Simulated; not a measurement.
# MgTe: response to strain

MgTe is deformed so: zz strain of +1 %. What stress and forces result, by LAPW, PAW and all-electron datasets made for the crystal?

Program: an electronic-structure code. Level of theory: DFT PBE, scalar-relativistic. These are calculated values, not measurements.

### 1 The structure to begin with

Symmetry: P6_3mc, No. 186, hexagonal system. Conventional cell: a = 4.540 Å, b = 4.540 Å, c = 7.395 Å, α = 90.00°, β = 90.00°, γ = 120.00°. Mg (site symmetry 3m) has 4 Te at 2.74 to 2.79 Å as nearest neighbours. Around Te (site symmetry 3m) lie 4 Mg at 2.74 to 2.79 Å.

As a file:

```xyz
4
Lattice="4.5400 0.0000 0.0000 -2.2700 3.9318 0.0000 0.0000 0.0000 7.3950" Properties=species:S:1:pos:R:3 pbc="T T T"
Mg    0.0000    2.6212    0.0000
Mg    2.2700    1.3106    3.6975
Te    0.0000    2.6212    2.7362
Te    2.2700    1.3106    6.4337
```

Atoms are numbered in the order of the input: Mg1, Mg2, Te3, Te4.

### 2 After the deformation

Space group P6_3mc before, P6_3mc after.

### 3 LAPW, all electrons

File input.yaml:

```yaml
crystal:
  lattice:
    - [4.5400020208, 0.0, 0.0]
    - [-2.2700010104, 3.9317570832, 0.0]
    - [0.0, 0.0, 7.46895]
  atoms:
    - { symbol: Mg, position: [0.3333333333, 0.6666666667, 0.0] }
    - { symbol: Mg, position: [0.6666666667, 0.3333333333, 0.5] }
    - { symbol: Te, position: [0.3333333333, 0.6666666667, 0.37] }
    - { symbol: Te, position: [0.6666666667, 0.3333333333, 0.87] }
kpoints:
  mp_grid: { grid: [9, 9, 5] }
  band_path:
    path:
      - [0.0, 0.0, 0.0]
      - [0.5, 0.0, 0.0]
      - [0.3333333333, 0.3333333333, 0.0]
      - [0.0, 0.0, 0.0]
      - [0.0, 0.0, 0.5]
      - [0.5, 0.0, 0.5]
      - [0.3333333333, 0.3333333333, 0.5]
      - [0.0, 0.0, 0.5]
      - [0.5, 0.0, 0.5]
    npoints: 5
scf:
  occupations: { method: fermi_dirac, width: 0.03 }
hamiltonian:
  xc: pbe
  pseudopotentials: { kind: all_electron, lapw: { basis_error: 0.0005 } }
output:
  forces: true
  stress: true
  eigenvalues: true
```

Command:

```sh
$ dft run input.yaml --threads 1 --pin off --max-ram 6144MiB --backend cpu --events-out ev --progress --plain --runs-dir out
```

Standard output:

```text
LAPW: plane waves up to 7.676 Å⁻¹, error target 5.0e-4 eV per atom; small_component_spin mean_spin; Mg in spheres of 1.265 Å, 10 of its electrons in bands, Dirac shells []; Te in spheres of 1.499 Å, 24 of its electrons in bands, Dirac shells []
Engine: dft
Pseudopotentials: kind: all_electron
Pseudopotential: Mg, LAPW, valence charge 10, Koelling and Harmon's equation, gaussian nucleus
Pseudopotential: Te, LAPW, valence charge 24, Koelling and Harmon's equation, gaussian nucleus
Functional definition: PBE
  parameter kappa = 0.804
  parameter beta = 0.06672455060314922
  exchange = pbe_x(kappa = kappa, mu = beta*pi^2/3)
  correlation = pbe_c(beta = beta)
Crystal: 4 atoms, lattice volume = 133.322 Å³
Basis set: ecut = 224.47071463957394 eV, 1039 PW (Γ), exchange–correlation at level 2
Bands: 41, of which v1, the nominal top of the filled ones, is band 34 counted from 1 (33 counted from 0)
Symmetry: 12 space group operations
Space group: P63mc (ITA 186), of the structure as read, at distance tolerance 5.1e-5 Å
k-points: 36 of 405 (time reversal used)
Non-local potential: Mg, projectors of the file, none
Non-local potential: Te, projectors of the file, none
Initial density: superposition of atomic densities (chi_scale 0.1, normalization cell, long waves kept (reshape's long-wave potential 0.00 eV rms))
Initial wavefunctions: plane waves of lowest kinetic energy (no species holds an atomic orbital)
Functional: x = pbe(κ = 0.804, μ = 0.2195149727645171), c = pbe(β = 0.06672455060314922)
iter 1 solved again at ethr=2.03e-3 eV; its pass at ethr=1.00e-1 eV (dr2=1.38e0 eV) is discarded
SCF iter   1: F=—  HF=-380675.368419 eV  |F-HF|=—  |Δ(HF+E_count)|=         —  Δρ=2.19e-2  dr2=1.38e0  ethr=2.03e-3  ⟨swp⟩=2.0  Hψ=9705  notcnv=0
preconditioner: auto → Resta (q_TF=auto, 2.439 Å⁻¹)  ε∞=3.0  [insulator: Δε(μ)=2.765 eV  Ē_g=9.200 eV  σ=0.030 eV  W_gap=1.00  n_scr=34 (ndim 8)  ℏωp=12.9 eV  f_vac=0.101  D(μ)=0.00/eV (n_scr^D=0)  ε∞_Penn≈3.0]
SCF iter   2: F=—  HF=-380675.048526 eV  |F-HF|=—  |Δ(HF+E_count)|=   3.20e-1  Δρ=1.21e-2  dr2=3.98e-1  ethr=2.03e-3  ⟨swp⟩=2.0  Hψ=4500  notcnv=0
iter 3 solved again at ethr=5.16e-5 eV; its pass at ethr=5.85e-4 eV (dr2=3.51e-2 eV) is discarded
SCF iter   3: F=—  HF=-380675.002440 eV  |F-HF|=—  |Δ(HF+E_count)|=   4.61e-2  Δρ=3.52e-3  dr2=3.52e-2  ethr=5.16e-5  ⟨swp⟩=2.0  Hψ=7538  notcnv=0  defer=1
SCF iter   4: F=—  HF=-380675.011914 eV  |F-HF|=—  |Δ(HF+E_count)|=         —  Δρ=6.84e-4  dr2=7.55e-4  ethr=5.16e-5  ⟨swp⟩=2.1  Hψ=4502  notcnv=0
the basis was enlarged: its passes take 602.3 KiB over the memory plan, 1 of 1 planned eigensolver slots
SCF iter   5: F=—  HF=-380675.010664 eV  |F-HF|=—  |Δ(HF+E_count)|=   1.25e-3  Δρ=2.69e-4  dr2=1.92e-4  ethr=1.11e-6  ⟨swp⟩=3.0  Hψ=4523  notcnv=0
SCF iter   6: F=—  HF=-380675.011041 eV  |F-HF|=—  |Δ(HF+E_count)|=   3.77e-4  Δρ=9.94e-5  dr2=2.81e-5  ethr=2.83e-7  ⟨swp⟩=3.0  Hψ=4528  notcnv=0
SCF iter   7: F=—  HF=-380675.011116 eV  |F-HF|=—  |Δ(HF+E_count)|=   7.49e-5  Δρ=2.86e-5  dr2=2.24e-6  ethr=4.13e-8  ⟨swp⟩=3.0  Hψ=4541  notcnv=0
SCF iter   8: F=—  HF=-380675.011123 eV  |F-HF|=—  |Δ(HF+E_count)|=   6.81e-6  Δρ=7.51e-6  dr2=1.07e-7  ethr=3.29e-9  ⟨swp⟩=3.0  Hψ=4537  notcnv=0
SCF iter   9: F=-380675.011123 eV  HF=-380675.011123 eV  |F-HF|=2.26e-8  |Δ(HF+E_count)|=   3.87e-7  Δρ=1.92e-6  dr2=7.45e-9  ethr=1.57e-10  ⟨swp⟩=3.0  Hψ=4535  notcnv=0
SCF 1 converged in 9 iterations: F = -380675.011123 eV  dr2 = 7.45e-9
NSCF: frozen V_eff on 41 k-points
SCF converged after 9 iterations
Free energy (F): -380675.011123 eV
Harris-Foulkes:  -380675.011123 eV  (|F-HF|=2.26e-8)
Internal energy: -380675.011123 eV  (E = F + TS)
E sigma→0 (E₀):  -380675.011123 eV
Fermi energy:    6.677381 eV
--- Per-component energies (eV) ---
  E_band       = -3119.289686
  E_kinetic    = 401433.609069
  E_xc         = -10479.545976
  E_electrostatic = -771629.074216  (all electrons and nuclei)
  E_smearing   = -0.000000  (= −TS)
  E_closure    = 0.000000  (closes the sum)
  E_atoms      = -380662.250435  (free atoms, spherical and without spin; not in F)
  Σ components = -380675.011123   (vs F -380675.011123, Δ=0.00e0)
  Basis errors (estimates in eV, not in F): energy 2.3e-4 per atom: plane waves 2.1e-4 (1.2e-4 summed), levels above the bands 5.9e-78, relativity 8.3e-9, radial functions 1.9e-5, core shells 4.9e-10; eigenvalues (radial functions only) 3.9e-7; not estimated: angular momenta, meshes, grids; target (lapw.basis_error) 5.0e-4; muffin-tin radii Mg 1.265 Å, Te 1.499 Å
--- Forces (eV/Å), atoms counted from 1 ---
  atom   1  Mg     0.00000000     0.00000000    -0.14069668
  atom   2  Mg     0.00000000    -0.00000000    -0.14069668
  atom   3  Te     0.00000000    -0.00000000     0.14068913
  atom   4  Te     0.00000000     0.00000000     0.14068913
  max |Σ_I F_I| component: 1.51e-5 eV/Å
--- Stress (GPa, compression-positive) ---
        1.105856      -0.000000      -0.000000
       -0.000000       1.105856       0.000000
       -0.000000       0.000000       1.506447
  P = ⅓ Tr σ = 1.2394 GPa (12.394 kbar)
--- Band table (eV; the first three rows and the last of 36) ---
  k-point 0: bands = ["-152.3322", "-152.3322", "-102.3740", "-102.3740", "-102.3696", "-102.3696", "-102.3696", "-102.3696", "-69.7030", "-69.7030", "-36.4601", "-36.4601", "-36.4601", "-36.4601", "-36.4578", "-36.4576", "-29.7186", "-29.7183", "-29.7141", "-29.7141", "-29.7139", "-29.7139", "-29.7061", "-29.7061", "-29.7058", "-29.7058", "-4.8736", "-4.2679", "2.0544", "4.9442", "4.9442", "5.2931", "5.4176", "5.4176", "7.8925", "8.4847", "10.7376", "10.7376", "11.0051", "11.7175", "11.7175"]
  k-point 1: bands = ["-152.3322", "-152.3322", "-102.3740", "-102.3740", "-102.3696", "-102.3696", "-102.3696", "-102.3696", "-69.7030", "-69.7030", "-36.4601", "-36.4601", "-36.4601", "-36.4601", "-36.4578", "-36.4577", "-29.7186", "-29.7183", "-29.7141", "-29.7141", "-29.7139", "-29.7139", "-29.7061", "-29.7061", "-29.7058", "-29.7058", "-4.8239", "-4.3361", "2.2743", "4.7443", "4.9852", "4.9852", "5.3676", "5.3676", "8.4077", "8.5804", "10.7553", "10.7553", "10.8316", "11.5159", "11.5159"]
  k-point 2: bands = ["-152.3322", "-152.3322", "-102.3740", "-102.3740", "-102.3696", "-102.3696", "-102.3696", "-102.3696", "-69.7030", "-69.7030", "-36.4601", "-36.4601", "-36.4601", "-36.4601", "-36.4577", "-36.4577", "-29.7185", "-29.7184", "-29.7140", "-29.7140", "-29.7140", "-29.7140", "-29.7060", "-29.7060", "-29.7059", "-29.7059", "-4.6871", "-4.5021", "2.8855", "3.7712", "5.0963", "5.0963", "5.2421", "5.2421", "8.8240", "8.9555", "10.8752", "10.8752", "10.9503", "11.1515", "11.1515"]
  k-point 35: bands = ["-152.3322", "-152.3322", "-102.3740", "-102.3740", "-102.3696", "-102.3696", "-102.3696", "-102.3696", "-69.7030", "-69.7030", "-36.4602", "-36.4602", "-36.4602", "-36.4602", "-36.4577", "-36.4577", "-29.7181", "-29.7181", "-29.7142", "-29.7142", "-29.7140", "-29.7139", "-29.7058", "-29.7057", "-29.7057", "-29.7057", "-4.1062", "-4.1062", "2.4573", "2.4573", "3.3092", "3.6014", "4.6317", "4.6317", "9.3777", "9.3777", "9.9643", "10.9590", "12.0757", "12.0757", "12.8594"]
```

It took 80 s on 1 thread of Arm Neoverse V2, shared host; peak memory 0.46 GiB.

Read from it: pressure 1.24 GPa; gap 2.47 eV, direct at Γ; largest force 0.141 eV/Å.

### 4 Frozen-core PAW

File input.yaml:

```yaml
crystal:
  lattice:
    - [4.5400020208, 0.0, 0.0]
    - [-2.2700010104, 3.9317570832, 0.0]
    - [0.0, 0.0, 7.46895]
  atoms:
    - { symbol: Mg, position: [0.3333333333, 0.6666666667, 0.0] }
    - { symbol: Mg, position: [0.6666666667, 0.3333333333, 0.5] }
    - { symbol: Te, position: [0.3333333333, 0.6666666667, 0.37] }
    - { symbol: Te, position: [0.6666666667, 0.3333333333, 0.87] }
kpoints:
  mp_grid: { grid: [9, 9, 5] }
scf:
  occupations: { method: fermi_dirac, width: 0.03 }
hamiltonian:
  xc: pbe
  pseudopotentials: { kind: paw }
output:
  forces: true
  stress: true
  eigenvalues: true
  efg: { contact_densities: true }
```

Command:

```sh
$ dft run input.yaml --threads 1 --pin off --max-ram 6144MiB --backend cpu --events-out ev --progress --plain --runs-dir out
```

Standard output:

```text
Te: output.efg is read without spin–orbit coupling, which moves field gradients at and beside such atoms by some per cent and up to a factor of two; PAW files take it under magnetization.noncollinear and magnetization.spin_orbit
[... 1 set-up line as earlier in the session ...]
Pseudopotentials: kind: paw
Pseudopotential: Mg, paw, valence charge 10, recommended cutoff 420 eV (normal)
Pseudopotential: Te, paw, valence charge 16, recommended cutoff 420 eV (normal)
[... 5 set-up lines as earlier in the session ...]
Crystal: 4 atoms, lattice volume = 133.322 Å³
Basis set: ecut = 420 eV, 2599 PW (Γ), exchange–correlation on 64×64×100 points (8 copies of the dense FFT grid, shifted against one another)
Bands: 32, of which v1, the nominal top of the filled ones, is band 26 counted from 1 (25 counted from 0)
[... 2 set-up lines as earlier in the session ...]
k-points: 36 of 405 (time reversal used)
Non-local potential: Mg, projectors of the file, l = 0: 3, l = 1: 2, l = 2: 1
Non-local potential: Te, projectors of the file, l = 0: 2, l = 1: 2, l = 2: 2, l = 3: 2
PAW form: soft (Blöchl's): semilocal exchange-correlation on the pseudo side does not see the compensation charge
PAW one-centre angular grid: Mg, 110 points (default); XC on 64 Gauss nodes
PAW one-centre angular grid: Te, 590 points (default); XC on 64 Gauss nodes
Initial density: superposition of atomic densities (neutral atoms: chi_scale 0, normalization atom), corrected by the library's trained network
Initial wavefunctions: pseudopotential atomic-orbital guess
[... 1 set-up line as earlier in the session ...]
SCF iter   1: F=—  HF=-17811.031968 eV  |F-HF|=—  |Δ(HF+E_count)|=         —  Δρ=8.30e-4  dr2=1.67e-3  ethr=1.77e-3  ⟨swp⟩=8.6  Hψ=5530  notcnv=0
preconditioner: auto → Resta (q_TF=auto, 2.332 Å⁻¹)  ε∞=3.2  [insulator: Δε(μ)=2.468 eV  Ē_g=8.602 eV  σ=0.030 eV  W_gap=1.00  n_scr=34 (ndim 8)  ℏωp=12.9 eV  f_vac=0.106  D(μ)=0.00/eV (n_scr^D=0)  ε∞_Penn≈3.2]
SCF iter   2: F=—  HF=-17811.028924 eV  |F-HF|=—  |Δ(HF+E_count)|=   3.04e-3  Δρ=5.55e-4  dr2=8.83e-4  ethr=3.21e-6  ⟨swp⟩=3.3  Hψ=2778  notcnv=0  defer=17
SCF iter   3: F=—  HF=-17811.028768 eV  |F-HF|=—  |Δ(HF+E_count)|=   1.57e-4  Δρ=1.88e-4  dr2=4.55e-5  ethr=1.70e-6  ⟨swp⟩=3.0  Hψ=1964  notcnv=0  defer=2
automatic band count: iteration 3 solves 31 bands in place of 32: the levels show a gap, and the empty bands left out lie too high to hold charge; the band table lists the bands solved (type scf.n_extra_bands for more)
SCF iter   4: F=—  HF=-17811.028785 eV  |F-HF|=—  |Δ(HF+E_count)|=   1.70e-5  Δρ=1.08e-4  dr2=1.60e-5  ethr=8.74e-8  ⟨swp⟩=2.0  Hψ=1728  notcnv=0  defer=2
SCF iter   5: F=—  HF=-17811.028783 eV  |F-HF|=—  |Δ(HF+E_count)|=   2.11e-6  Δρ=2.75e-5  dr2=1.37e-6  ethr=3.07e-8  ⟨swp⟩=2.0  Hψ=1962  notcnv=0  defer=2
SCF iter   6: F=-17811.028783 eV  HF=-17811.028783 eV  |F-HF|=2.80e-8  |Δ(HF+E_count)|=   5.29e-7  Δρ=5.89e-6  dr2=5.78e-8  ethr=1.92e-10  ⟨swp⟩=6.6  Hψ=5959  notcnv=0
SCF 1 converged in 6 iterations: F = -17811.028783 eV  dr2 = 5.78e-8
SCF converged after 6 iterations
Free energy (F): -17811.028783 eV
Harris-Foulkes:  -17811.028783 eV  (|F-HF|=2.80e-8)
Internal energy: -17811.028783 eV  (E = F + TS)
E sigma→0 (E₀):  -17811.028783 eV
Fermi energy:    5.745349 eV
--- Per-component energies (eV) ---
  E_band       = -1330.059821
  E_kinetic    = 513.169049
  E_local      = -6601.937585  (includes V_loc(G=0)·N_el)
  E_nonlocal   = -428.171410
  E_hartree    = 3144.879079
  E_xc         = -306.719290
  E_vxc        = -283.346507  (∫ρ·V_xc dr)
  E_paw        = -9911.509182  (= ΣΔE_a)
  E_vpaw       = -819.551899  (= ΣTr[D̂ρ^β])
  E_aug_tail   = -0.000389  (compensation charges beyond the density's cutoff)
  E_ewald      = -4220.739055
  E_smearing   = -0.000000  (= −TS)
  E_closure    = -0.000000  (closes the sum)
  Σ components = -17811.028783   (vs F -17811.028783, Δ=0.00e0)
--- Forces (eV/Å), atoms counted from 1 ---
  atom   1  Mg     0.00000000     0.00000000    -0.14070067
  atom   2  Mg    -0.00000000    -0.00000000    -0.14070067
  atom   3  Te    -0.00000000     0.00000000     0.14070056
  atom   4  Te    -0.00000000     0.00000000     0.14070056
  max |Σ_I F_I| component: 2.11e-7 eV/Å
--- Stress (GPa, compression-positive) ---
        1.104505       0.000000      -0.000000
       -0.000000       1.104505       0.000000
       -0.000000       0.000000       1.503825
  P = ⅓ Tr σ = 1.2376 GPa (12.376 kbar)
--- PAW observables at the nuclei: V_zz in 10²¹ V/m², potentials from the cell's mean, atoms counted from 1 ---
  atom   1  Mg V_zz =    -0.173430   η = 0.0000   by run symmetry: allowed
            electrostatic potential = -1099.417116 V   contact ρ = 7798.778476 e/Å³
  atom   2  Mg V_zz =    -0.173430   η = 0.0000   by run symmetry: allowed
            electrostatic potential = -1099.417116 V   contact ρ = 7798.778476 e/Å³
  atom   3  Te V_zz =    +1.272487   η = 0.0000   by run symmetry: allowed
            electrostatic potential = -8643.972449 V   contact ρ = 1468698.755767 e/Å³
  atom   4  Te V_zz =    +1.272487   η = 0.0000   by run symmetry: allowed
            electrostatic potential = -8643.972449 V   contact ρ = 1468698.755767 e/Å³
--- Band table (eV; the first three rows and the last of 36) ---
  k-point 0: bands = ["-70.6368", "-70.6368", "-37.3922", "-37.3922", "-37.3922", "-37.3922", "-37.3896", "-37.3895", "-30.6537", "-30.6535", "-30.6489", "-30.6489", "-30.6487", "-30.6487", "-30.6408", "-30.6408", "-30.6405", "-30.6405", "-5.8077", "-5.2016", "1.1211", "4.0105", "4.0105", "4.3588", "4.4835", "4.4835", "6.9626", "7.5537", "9.8064", "9.8064", "10.0740"]
  k-point 1: bands = ["-70.6368", "-70.6368", "-37.3922", "-37.3922", "-37.3922", "-37.3922", "-37.3896", "-37.3895", "-30.6537", "-30.6535", "-30.6489", "-30.6489", "-30.6487", "-30.6487", "-30.6408", "-30.6408", "-30.6406", "-30.6406", "-5.7580", "-5.2698", "1.3410", "3.8106", "4.0514", "4.0514", "4.4335", "4.4335", "7.4772", "7.6495", "9.8239", "9.8239", "9.9000"]
  k-point 2: bands = ["-70.6368", "-70.6368", "-37.3922", "-37.3922", "-37.3922", "-37.3922", "-37.3896", "-37.3895", "-30.6536", "-30.6536", "-30.6488", "-30.6488", "-30.6488", "-30.6488", "-30.6407", "-30.6407", "-30.6406", "-30.6406", "-5.6211", "-5.4359", "1.9523", "2.8378", "4.1625", "4.1625", "4.3081", "4.3081", "7.8931", "8.0249", "9.9435", "9.9435", "10.0174"]
  k-point 35: bands = ["-70.6368", "-70.6368", "-37.3923", "-37.3923", "-37.3922", "-37.3922", "-37.3895", "-37.3895", "-30.6532", "-30.6532", "-30.6490", "-30.6490", "-30.6488", "-30.6487", "-30.6405", "-30.6405", "-30.6405", "-30.6405", "-5.0398", "-5.0398", "1.5245", "1.5245", "2.3756", "2.6678", "3.6980", "3.6980", "8.4457", "8.4457", "9.0309", "10.0247", "11.1431"]
```

Run time: 13 s. Hardware: 1 thread of Arm Neoverse V2, shared host; peak memory 0.41 GiB.

This run gives: pressure 1.24 GPa; gap on the k mesh 2.48 eV (an odd mesh misses the zone boundary); largest force 0.141 eV/Å; Vzz Mg1 -0.17 (η = 0.00), Te3 1.27 (η = 0.00) (10²¹ V/m²).

[end of part 1 of 2]
